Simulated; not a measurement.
## Zone-centre phonons of Ta₂C at 10 GPa: input and output

The calculation used DFT PBE, scalar-relativistic, plane waves, PAW.

Launched with:
```bash
dft run input.yaml --threads 1 --pin off --max-ram 3072MiB --backend cpu --events-out ev --progress --plain --runs-dir out
```

Input (bare energies are in eV):
```yaml
crystal:
  lattice:
    - [3.0848327732, 0.0, 0.0]
    - [-1.5424163866, 2.671543548, 0.0]
    - [0.0, 0.0, 4.903207481]
  atoms:
    - { symbol: Ta, position: [0.3333333333, 0.6666666667, 0.2545447688] }
    - { symbol: Ta, position: [0.6666666667, 0.3333333333, 0.7454552312] }
    - { symbol: C, position: [0.0, 0.0, 0.0] }
basis:
  ecutwfc: 420
kpoints:
  mp_grid: { grid: [18, 18, 8] }
hamiltonian:
  xc: pbe
scf:
  occupations: { method: fermi_dirac, width: 0.15 }
output:
  eigenvalues: true
phonons:
  method: dfpt
  eigenvectors: true
```

Results section of the output:
```
--- Phonons (Γ-DFPT): 4 representative perturbations + reference, on 695 of 2592 k-points (Σ response iterations 12) ---
  k mesh reduced under 2 symmetry operations, with k and −k counted as one. Each operation leaves every solved perturbation unchanged. A smaller set is not used because it would not reduce the number of displacements ...
  ASR residual: 5.253e-4 → 0.000e0 eV/Å²; symmetrization residual: 1.720e-6 eV/Å²
  ASR residual per site (eV/Å²): 5.25e-4 5.25e-4 6.60e-5
  Γ frequencies (cm⁻¹): 0.00 0.00 0.00 131.64 131.64 224.61 656.61 673.18 673.18
  non-analytic LO–TO correction: not included (Born effective charges unavailable; polar crystals: no LO–TO splitting at Γ)
```

It took 3.7 min on 1 thread of Intel(R) Xeon(R) Platinum 8488C (Sapphire Rapids) (shared host), peak memory 1.8 GiB.

In a metal, frequencies and elastic constants depend on the k mesh and the smearing, soft modes and shear constants most. Spin–orbit coupling is left out, which can shift energies with elements as heavy as these. Other phases may be more stable at this pressure.